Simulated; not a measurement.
# ZrS (Fm-3m): notebook

One crystal, ZrS, is run at these levels: RPBE+D4, revPBE+D3(BJ), revPBE+D4; tasks: relaxation of cell and atoms.

All numbers are computed with an electronic-structure code; they aren't measurements. Logs are shortened: lines on timing, memory, paths and dates and some standing lists are left out, and cuts for length are marked.

## (1) The structure

The structure is cubic, space group Fm-3m (No. 225). The conventional cell has a = 5.250 Å, b = 5.250 Å, c = 5.250 Å, α = 90.00°, β = 90.00°, γ = 90.00°. Around Zr (site symmetry m-3m) lie 6 S at 2.62 Å. S (site symmetry m-3m) has 6 Zr at 2.62 Å as nearest neighbours.

## (2) Relaxation of cell and atoms, RPBE+D4

input.yaml reads:

```yaml
crystal:
  lattice:
    - [0.0, 2.625, 2.625]
    - [2.625, 0.0, 2.625]
    - [2.625, 2.625, 0.0]
  atoms:
    - { symbol: Zr, position: [0.0, 0.0, 0.0] }
    - { symbol: S, position: [0.5, 0.5, 0.5] }
hamiltonian:
  xc: rpbe
  pseudopotentials: { kind: paw }
  dispersion: d4
kpoints:
  mp_grid: { grid: [9, 9, 9] }
scf:
  occupations: { method: fermi_dirac, width: 0.05 }
output:
  forces: true
  stress: true
relax:
  f_tol: 0.01
  max_steps: 40
  cell: { stress_tol: 0.05 }
```

Potentials or basis: built-in PAW.

Run with:

```bash
$ dft run input.yaml --threads 2 --pin off --max-ram 5632MiB --backend cpu --events-out ev --progress --plain --runs-dir out
```

Standard output:

```text
Warning: RAYON_NUM_THREADS=2 ignored (pool sized by the plan → 2); use --threads N
Engine: dft, x86_64-unknown-linux-gnu
Pseudopotentials: kind: paw
Pseudopotential: Zr, paw, valence charge 12, recommended cutoff 420 eV (normal), Zr.paw
Pseudopotential: S, paw, valence charge 6, recommended cutoff 420 eV (normal), S.paw
Functional definition: RPBE
  parameter kappa = 0.804
  parameter beta = 0.06672455060314922
  exchange = rpbe_x(kappa = kappa, mu = beta*pi^2/3)
  correlation = pbe_c(beta = beta)
Crystal: 2 atoms, lattice volume = 36.176 Å³
Basis set: ecut = 420 eV, 725 PW (Γ), exchange–correlation on 50×50×50 points (8 copies of the dense FFT grid, shifted against one another)
Bands: 13, of which v1, the nominal top of the filled ones, is band 9 counted from 1 (8 counted from 0)
Symmetry: 48 space group operations
Space group: Fm-3m (ITA 225), of the structure as read, at distance tolerance 3.3e-5 Å
k-points: 35 of 729
Non-local potential: Zr, projectors of the file, l = 0: 3, l = 1: 2, l = 2: 2, l = 3: 2
Non-local potential: S, projectors of the file, l = 0: 2, l = 1: 2, l = 2: 2
PAW form: soft (Blöchl's): semilocal exchange-correlation on the pseudo side does not see the compensation charge
PAW frozen core: Zr, regenerated for the run's functional, and the local potential with it (the file was generated under x = pbe(κ = 0.804, μ = 0.2195149727645171), c = pbe(β = 0.06672455060314922))
PAW frozen core: S, regenerated for the run's functional, and the local potential with it (the file was generated under x = pbe(κ = 0.804, μ = 0.2195149727645171), c = pbe(β = 0.06672455060314922))
PAW one-centre angular grid: Zr, 590 points (default); XC on 64 Gauss nodes
PAW one-centre angular grid: S, 110 points (default); XC on 64 Gauss nodes
Initial density: superposition of atomic densities (neutral atoms: chi_scale 0, normalization atom), corrected by the library's trained network
Initial wavefunctions: pseudopotential atomic-orbital guess
Functional: x = rpbe, c = pbe(β = 0.06672455060314922)
SCF iter   1: F=—  HF=-5100.052798 eV  |F-HF|=—  |Δ(HF+E_count)|=         —  Δρ=2.92e-3  dr2=1.30e-3  ethr=1.77e-3  ⟨swp⟩=5.4  Hψ=5698  notcnv=0
automatic band count: the SCF goes on with 17 bands, as 13 were too few: the levels above may hold too much charge
preconditioner: auto → Kerker (q_TF=auto, 2.429 Å⁻¹)  [metal: Δε(μ)=0.116 eV  Ē_g=11.472 eV  σ=0.050 eV  W_gap=0.49  n_scr=14 (ndim 8)  ℏωp=19.5 eV  f_vac=0.000  D(μ)=1.42/eV (n_scr^D=14)]
SCF iter   2: F=—  HF=-5100.050834 eV  |F-HF|=—  |Δ(HF+E_count)|=   1.96e-3  Δρ=1.73e-3  dr2=6.93e-4  ethr=7.20e-6  ⟨swp⟩=2.3  Hψ=1054  notcnv=0  defer=21
SCF iter   3: F=—  HF=-5100.051089 eV  |F-HF|=—  |Δ(HF+E_count)|=   2.55e-4  Δρ=3.99e-4  dr2=3.93e-5  ethr=3.85e-6  ⟨swp⟩=2.0  Hψ=817  notcnv=0  defer=21
SCF iter   4: F=—  HF=-5100.051131 eV  |F-HF|=—  |Δ(HF+E_count)|=   4.19e-5  Δρ=1.86e-4  dr2=8.27e-6  ethr=2.18e-7  ⟨swp⟩=2.0  Hψ=833  notcnv=0  defer=21
SCF iter   5: F=—  HF=-5100.051131 eV  |F-HF|=—  |Δ(HF+E_count)|=   4.38e-7  Δρ=2.12e-5  dr2=1.32e-7  ethr=4.59e-8  ⟨swp⟩=2.1  Hψ=832  notcnv=0  defer=21
SCF iter   6: F=-5100.051131 eV  HF=-5100.051131 eV  |F-HF|=5.96e-9  |Δ(HF+E_count)|=   7.59e-8  Δρ=6.98e-6  dr2=1.84e-8  ethr=5.56e-10  ⟨swp⟩=4.0  Hψ=1696  notcnv=0
SCF 1 converged in 6 iterations: F = -5100.051131 eV  dr2 = 1.84e-8
relax step   1: F+E_penalty+E_count = -5100.05113121 eV  Δ(F+E_penalty+E_count) = +0.000e0 eV  max|allowed force component| = 3.155e-30 eV/Å  Δτ_max = 0.0000 Å  P = -5.361 GPa  Ω = 36.176 Å³  (6 SCF iters, dr2 threshold 1.00e-7 eV, accepted)
Crystal: 2 atoms, lattice volume = 33.857 Å³
Basis set: ecut = 420 eV, 645 PW (Γ), exchange–correlation on 50×50×50 points (8 copies of the dense FFT grid, shifted against one another)
Bands: 17, of which v1, the nominal top of the filled ones, is band 9 counted from 1 (8 counted from 0)
Initial density: handed on by an earlier stage of this run
Initial wavefunctions: those handed on with the density
iter 1 solved again at ethr=2.26e-6 eV; its pass at ethr=3.10e-3 eV (dr2=4.07e-4 eV) is discarded
SCF iter   1: F=—  HF=-5100.068754 eV  |F-HF|=—  |Δ(HF+E_count)|=         —  Δρ=1.32e-3  dr2=4.24e-4  ethr=2.26e-6  ⟨swp⟩=2.5  Hψ=4038  notcnv=0
preconditioner: auto → none  [insulator: Δε(μ)=0.129 eV  Ē_g=11.965 eV  σ=0.050 eV  W_gap=0.53  n_scr=14 (ndim 8)  ℏωp=20.2 eV  f_vac=0.000  D(μ)=1.27/eV (n_scr^D=14)  ε∞_Penn≈3.8]
SCF iter   2: F=—  HF=-5100.068697 eV  |F-HF|=—  |Δ(HF+E_count)|=   5.64e-5  Δρ=6.53e-4  dr2=9.88e-5  ethr=2.26e-6  ⟨swp⟩=1.0  Hψ=595  notcnv=0
SCF iter   3: F=—  HF=-5100.068721 eV  |F-HF|=—  |Δ(HF+E_count)|=   2.35e-5  Δρ=3.30e-5  dr2=3.15e-7  ethr=5.49e-7  ⟨swp⟩=1.9  Hψ=768  notcnv=0
iter 4 did not close the SCF: its close was put off for the readings that it lacked (scf_convergence_deferred on its scf_iter line)
SCF iter   4: F=-5100.068721 eV  HF=-5100.068721 eV  |F-HF|=8.40e-9  |Δ(HF+E_count)|=   1.36e-7  Δρ=9.24e-6  dr2=7.57e-9  ethr=1.75e-9  ⟨swp⟩=2.0  Hψ=915  notcnv=0
iter 5 did not close the SCF: its close was put off for the readings that it lacked (scf_convergence_deferred on its scf_iter line)
SCF iter   5: F=-5100.068721 eV  HF=-5100.068721 eV  |F-HF|=4.07e-10  |Δ(HF+E_count)|=   8.91e-9  Δρ=1.92e-6  dr2=5.25e-10  ethr=4.21e-11  ⟨swp⟩=2.3  Hψ=810  notcnv=0
SCF iter   6: F=-5100.068721 eV  HF=-5100.068721 eV  |F-HF|=9.09e-13  |Δ(HF+E_count)|=  5.44e-10  Δρ=1.15e-7  dr2=2.41e-12  ethr=2.92e-12  ⟨swp⟩=1.3  Hψ=1633  notcnv=0
SCF 2 converged in 6 iterations: F = -5100.068721 eV  dr2 = 2.41e-12
relax step   2: F+E_penalty+E_count = -5100.06872085 eV  Δ(F+E_penalty+E_count) = -1.759e-2 eV  max|allowed force component| = 6.574e-30 eV/Å  Δτ_max = 0.0000 Å  P = +3.534 GPa  Ω = 33.857 Å³  energy of the carried Pulay correction = +4.040e-4 eV  (6 SCF iters, dr2 threshold 2.00e-7 eV, accepted)
Crystal: 2 atoms, lattice volume = 34.742 Å³
iter 1 solved again at ethr=4.81e-7 eV; its pass at ethr=3.10e-3 eV (dr2=8.66e-5 eV) is discarded
SCF iter   1: F=—  HF=-5100.077349 eV  |F-HF|=—  |Δ(HF+E_count)|=         —  Δρ=5.27e-4  dr2=7.51e-5  ethr=4.81e-7  ⟨swp⟩=2.0  Hψ=3804  notcnv=0
preconditioner: auto → none  [insulator: Δε(μ)=0.123 eV  Ē_g=11.770 eV  σ=0.050 eV  W_gap=0.51  n_scr=14 (ndim 8)  ℏωp=19.9 eV  f_vac=0.000  D(μ)=1.33/eV (n_scr^D=14)  ε∞_Penn≈3.9]
SCF iter   2: F=—  HF=-5100.077376 eV  |F-HF|=—  |Δ(HF+E_count)|=   2.75e-5  Δρ=2.61e-4  dr2=1.70e-5  ethr=4.17e-7  ⟨swp⟩=1.0  Hψ=595  notcnv=0
iter 3 did not close the SCF: its close was put off for the readings that it lacked (scf_convergence_deferred on its scf_iter line)
SCF iter   3: F=-5100.077376 eV  HF=-5100.077376 eV  |F-HF|=6.32e-9  |Δ(HF+E_count)|=   5.20e-7  Δρ=1.47e-5  dr2=6.70e-8  ethr=9.47e-8  ⟨swp⟩=1.9  Hψ=764  notcnv=0
iter 4 did not close the SCF: its close was put off for the readings that it lacked (scf_convergence_deferred on its scf_iter line)
SCF iter   4: F=-5100.077376 eV  HF=-5100.077376 eV  |F-HF|=1.19e-9  |Δ(HF+E_count)|=   2.48e-8  Δρ=3.63e-6  dr2=1.25e-9  ethr=3.72e-10  ⟨swp⟩=2.1  Hψ=911  notcnv=0
iter 5 did not close the SCF: its close was put off for the readings that it lacked (scf_convergence_deferred on its scf_iter line)
SCF iter   5: F=-5100.077376 eV  HF=-5100.077376 eV  |F-HF|=9.19e-11  |Δ(HF+E_count)|=   1.28e-9  Δρ=8.46e-7  dr2=9.25e-11  ethr=6.93e-12  ⟨swp⟩=2.3  Hψ=819  notcnv=0
SCF iter   6: F=-5100.077376 eV  HF=-5100.077376 eV  |F-HF|=9.09e-13  |Δ(HF+E_count)|=  1.11e-10  Δρ=4.76e-8  dr2=3.82e-13  ethr=1.00e-12  ⟨swp⟩=1.0  Hψ=1619  notcnv=0
SCF 3 converged in 6 iterations: F = -5100.077376 eV  dr2 = 3.82e-13
relax step   3: F+E_penalty+E_count = -5100.07737560 eV  Δ(F+E_penalty+E_count) = -8.655e-3 eV  max|allowed force component| = 1.528e-30 eV/Å  Δτ_max = 0.0000 Å  P = -0.253 GPa  Ω = 34.742 Å³  energy of the carried Pulay correction = +2.467e-4 eV  (6 SCF iters, dr2 threshold 2.00e-7 eV, accepted)
Crystal: 2 atoms, lattice volume = 34.679 Å³
iter 1 solved again at ethr=2.56e-9 eV; its pass at ethr=3.10e-3 eV (dr2=4.60e-7 eV) is discarded
SCF iter   1: F=—  HF=-5100.077401 eV  |F-HF|=—  |Δ(HF+E_count)|=         —  Δρ=3.60e-5  dr2=3.40e-7  ethr=2.56e-9  ⟨swp⟩=2.0  Hψ=3255  notcnv=0
preconditioner: auto → none  [insulator: Δε(μ)=0.124 eV  Ē_g=11.784 eV  σ=0.050 eV  W_gap=0.51  n_scr=14 (ndim 8)  ℏωp=19.9 eV  f_vac=0.000  D(μ)=1.32/eV (n_scr^D=14)  ε∞_Penn≈3.9]
iter 2 did not close the SCF: its close was put off for the readings that it lacked (scf_convergence_deferred on its scf_iter line)
SCF iter   2: F=-5100.077436 eV  HF=-5100.077437 eV  |F-HF|=5.29e-9  |Δ(HF+E_count)|=   3.53e-5  Δρ=1.79e-5  dr2=7.81e-8  ethr=1.89e-9  ⟨swp⟩=1.0  Hψ=595  notcnv=0
iter 3 did not close the SCF: its close was put off for the readings that it lacked (scf_convergence_deferred on its scf_iter line)
SCF iter   3: F=-5100.077437 eV  HF=-5100.077437 eV  |F-HF|=7.09e-11  |Δ(HF+E_count)|=   2.36e-9  Δρ=1.22e-6  dr2=4.98e-10  ethr=4.34e-10  ⟨swp⟩=1.9  Hψ=756  notcnv=0
iter 4 did not close the SCF: its close was put off for the readings that it lacked (scf_convergence_deferred on its scf_iter line)
SCF iter   4: F=-5100.077437 eV  HF=-5100.077437 eV  |F-HF|=8.19e-12  |Δ(HF+E_count)|=  6.55e-11  Δρ=3.22e-7  dr2=1.02e-11  ethr=2.77e-12  ⟨swp⟩=2.0  Hψ=885  notcnv=0
iter 5 did not close the SCF: its close was put off for the readings that it lacked (scf_convergence_deferred on its scf_iter line)
SCF iter   5: F=-5100.077437 eV  HF=-5100.077437 eV  |F-HF|=9.09e-13  |Δ(HF+E_count)|=  9.09e-12  Δρ=6.74e-8  dr2=7.12e-13  ethr=1.00e-12  ⟨swp⟩=1.0  Hψ=595  notcnv=0
SCF iter   6: F=-5100.077437 eV  HF=-5100.077437 eV  |F-HF|=1.82e-12  |Δ(HF+E_count)|=  9.09e-13  Δρ=8.28e-9  dr2=1.84e-14  ethr=1.00e-12  ⟨swp⟩=1.0  Hψ=1330  notcnv=0
SCF 4 converged in 6 iterations: F = -5100.077437 eV  dr2 = 1.84e-14
relax step   4: F+E_penalty+E_count = -5100.07743650 eV  Δ(F+E_penalty+E_count) = -6.090e-5 eV  max|allowed force component| = 1.545e-30 eV/Å  Δτ_max = 0.0000 Å  P = -0.003 GPa  Ω = 34.679 Å³  energy of the carried Pulay correction = +2.577e-4 eV  (6 SCF iters, dr2 threshold 1.60e-7 eV, accepted)
Initial wavefunctions: pseudopotential atomic-orbital guess (no wavefunctions were taken with the density)
iter 1 solved again at ethr=7.05e-7 eV; its pass at ethr=3.10e-3 eV (dr2=1.27e-4 eV) is discarded
SCF iter   1: F=—  HF=-5100.077148 eV  |F-HF|=—  |Δ(HF+E_count)|=         —  Δρ=4.27e-5  dr2=6.75e-8  ethr=7.05e-7  ⟨swp⟩=2.1  Hψ=4468  notcnv=0
eigensolver tolerance schedule: the retry pair's looser diagonalisation over-reported the residual by 1878.58 of it (diagonalisation noise at 0.75 of the residual, at the tolerance the schedule requests for it); recorded, not acted on — ethr = c·dr2/N_el stays at c = 1.0e-1
SCF iter   2: F=—  HF=-5100.077184 eV  |F-HF|=—  |Δ(HF+E_count)|=   3.57e-5  Δρ=2.20e-5  dr2=1.72e-8  ethr=3.75e-10  ⟨swp⟩=2.2  Hψ=935  notcnv=0
SCF iter   3: F=—  HF=-5100.077184 eV  |F-HF|=—  |Δ(HF+E_count)|=   7.84e-8  Δρ=1.42e-6  dr2=3.57e-10  ethr=9.58e-11  ⟨swp⟩=2.0  Hψ=920  notcnv=0
SCF iter   4: F=—  HF=-5100.077184 eV  |F-HF|=—  |Δ(HF+E_count)|=  1.01e-10  Δρ=4.49e-7  dr2=2.00e-11  ethr=1.98e-12  ⟨swp⟩=2.9  Hψ=949  notcnv=0
iter 5 did not close the SCF: its close was put off for the readings that it lacked (scf_convergence_deferred on its scf_iter line)
SCF iter   5: F=-5100.077184 eV  HF=-5100.077184 eV  |F-HF|=1.82e-12  |Δ(HF+E_count)|=  2.00e-11  Δρ=8.03e-8  dr2=5.94e-13  ethr=1.00e-12  ⟨swp⟩=1.0  Hψ=595  notcnv=0
SCF iter   6: F=-5100.077184 eV  HF=-5100.077184 eV  |F-HF|=1.82e-12  |Δ(HF+E_count)|=  1.82e-12  Δρ=1.19e-8  dr2=1.07e-14  ethr=1.00e-12  ⟨swp⟩=3.1  Hψ=1988  notcnv=0
SCF 5 converged in 6 iterations: F = -5100.077184 eV  dr2 = 1.07e-14
relax step   5: F+E_penalty+E_count = -5100.07718428 eV  Δ(F+E_penalty+E_count) = +2.522e-4 eV  max|allowed force component| = 1.726e-30 eV/Å  Δτ_max = 0.0000 Å  P = -0.005 GPa  Ω = 34.679 Å³  stress off target by 4.54e-3 GPa  SCF on the basis re-selected at this cell (its energy is not comparable with the rows above)  (6 SCF iters)
basis re-selected at this cell: Δ(F+E_penalty+E_count) = +2.522e-4 eV, ΔP = -0.001 GPa vs the last step (what re-selecting the basis moved, of the pressure what is left beyond the Pulay correction that the steps carried, after the strain that the cell walked since its last selection, with what the two solves' SCF thresholds leave and, on support functions, any second-order correction that the steps lacked; it is no measure of the basis error at this ecutwfc). This SCF's stress stands 4.54e-3 GPa from its target on what of the cell is left free (relax.cell.stress_tol is 5.00e-2 GPa) and its largest allowed force component is 1.73e-30 eV/Å (relax.f_tol is 1.00e-2 eV/Å): within both
SCF converged after 6 iterations
Free energy (F): -5100.077184 eV
Harris-Foulkes:  -5100.077184 eV  (|F-HF|=1.82e-12)
Internal energy: -5100.066080 eV  (E = F + TS)
E sigma→0 (E₀):  -5100.071632 eV
Entropy (-TS):   -0.011104 eV (-5.552 meV/atom)
Fermi energy:    15.350352 eV
--- Per-component energies (eV) ---
  E_band       = -59.286575
  E_kinetic    = 446.576805
  E_local      = -672.979784  (includes V_loc(G=0)·N_el)
  E_nonlocal   = 106.432346
  E_hartree    = 213.664494
  E_xc         = -262.112084
  E_vxc        = -282.428665  (∫ρ·V_xc dr)
  E_paw        = -3564.165311  (= ΣΔE_a)
  E_vpaw       = -84.216294  (= ΣTr[D̂ρ^β])
  E_aug_tail   = 0.000027  (compensation charges beyond the density's cutoff)
  E_ewald      = -1366.080097
  E_disp       = -1.288282  (pairwise vdW)
  E_core_change = -0.114196  (= ΣΔE_core)
  E_smearing   = -0.011104  (= −TS)
  E_closure    = 0.000000  (closes the sum)
  Σ components = -5100.077184   (vs F -5100.077184, Δ=0.00e0)
--- Forces (eV/Å), atoms counted from 1 ---
  atom   1  Zr    -0.00000000     0.00000000    -0.00000000
  atom   2  S      0.00000000    -0.00000000     0.00000000
  max |Σ_I F_I| component: 2.99e-30 eV/Å
--- Stress (GPa, compression-positive) ---
       -0.004538      -0.000000      -0.000000
       -0.000000      -0.004538      -0.000000
        0.000000      -0.000000      -0.004538
  P = ⅓ Tr σ = -0.0045 GPa (-0.045 kbar)
--- Relaxed structure (4 steps of the walk, 4 accepted, 1 SCFs on fresh bases) ---
  F+E_penalty+E_count = -5100.07718428 eV   max|allowed force component| = 1.726e-30 eV/Å   (the final SCF, on the basis selected at the relaxed cell)
  cell:  # Å, volume = 34.6795 Å³
    - [2.8979928409591794e-34, 2.5882970605186237, 2.5882970605186237]
    - [2.5882970605186237, -3.089069292192764e-34, 2.5882970605186237]
    - [2.5882970605186237, 2.5882970605186237, 8.916901057567283e-35]
  atoms:
    - { symbol: Zr, position: [-5.349805401075956e-36, 6.114063315517681e-36, 3.209883240645544e-35] }
    - { symbol: S, position: [0.5, 0.5, 0.5] }
```

Wall time 3.7 s (2 threads of Intel Xeon 6975P-C (Granite Rapids), shared host); peak memory 0.36 GiB.

Results:

```
Free energy                            : -5100.0772 eV
Relaxed volume                         : 17.34 Å³/atom
Relaxed cell                           : a = 3.660 Å, b = 3.660 Å, c = 3.660 Å, α = 60.00°, β = 60.00°, γ = 60.00°
Space group after relaxing (to 0.05 Å) : Fm-3m (No. 225)
Energy gained by relaxing              : 13.0 meV/atom
Ionic steps                            : 5
Pressure after relaxing                : 0.0 GPa
```

The path:
```tsv
step	energy change (eV)	largest force (eV/Å)	volume (Å³)
1	0.0000	0.0000	36.18
2	-0.0176	0.0000	33.86
3	-0.0262	0.0000	34.74
4	-0.0263	0.0000	34.68
5	-0.0261	0.0000	34.68
```

Final structure:
```yaml
crystal:
  lattice:
    - [0.00000, 2.58830, 2.58830]
    - [2.58830, 0.00000, 2.58830]
    - [2.58830, 2.58830, 0.00000]
  atoms:
    - { symbol: Zr, position: [0.00000, 0.00000, 0.00000] }
    - { symbol: S, position: [0.50000, 0.50000, 0.50000] }
```

Caveat: the plane-wave basis is chosen anew once the cell has moved, so the energies of steps on either side of that aren't comparable; the PAW data sets come from PBE, with cores solved anew for the run's functional, which leaves a small shift of forces and pressure.

## (3) Relaxation of cell and atoms, revPBE+D3(BJ)

Edit input.yaml of step 2 so:

```diff
@@ -9,5 +9,5 @@
 hamiltonian:
-  xc: rpbe
+  xc: revpbe
   pseudopotentials: { kind: paw }
-  dispersion: d4
+  dispersion: d3bj
 kpoints:
```

Potentials or basis: built-in PAW.

Run with:

```bash
$ dft run input.yaml --threads 2 --pin off --max-ram 5632MiB --backend cpu --events-out ev --progress --plain --runs-dir out
```

Run time: 3.4 s. Hardware: 2 threads of Intel Xeon 6975P-C (Granite Rapids), shared host; peak memory 0.37 GiB.

The run converged. Its results:

```
Free energy                            : -5097.8549 eV
Relaxed volume                         : 16.92 Å³/atom
Relaxed cell                           : a = 3.630 Å, b = 3.630 Å, c = 3.630 Å, α = 60.00°, β = 60.00°, γ = 60.00°
Space group after relaxing (to 0.05 Å) : Fm-3m (No. 225)
Energy gained by relaxing              : 33.8 meV/atom
Ionic steps                            : 5
Pressure after relaxing                : 0.0 GPa
```

The path:
| step | energy change (eV) | largest force (eV/Å) | volume (Å³) |
| --- | --- | --- | --- |
| 1 | 0.0000 | 0.0000 | 36.18 |
| 2 | -0.0407 | 0.0000 | 32.47 |
| 3 | -0.0677 | 0.0000 | 33.99 |
| 4 | -0.0681 | 0.0000 | 33.83 |
| 5 | -0.0677 | 0.0000 | 33.83 |

Final structure:
```yaml
crystal:
  lattice:
    - [0.00000, 2.56705, 2.56705]
    - [2.56705, 0.00000, 2.56705]
    - [2.56705, 2.56705, 0.00000]
  atoms:
    - { symbol: Zr, position: [0.00000, 0.00000, 0.00000] }
    - { symbol: S, position: [0.50000, 0.50000, 0.50000] }
```

Caveat: the plane-wave basis is chosen anew once the cell has moved, so the energies of steps on either side of that aren't comparable; the PAW data sets come from PBE, with cores solved anew for the run's functional, which leaves a small shift of forces and pressure.

(Part 1 of 2 ends here.)
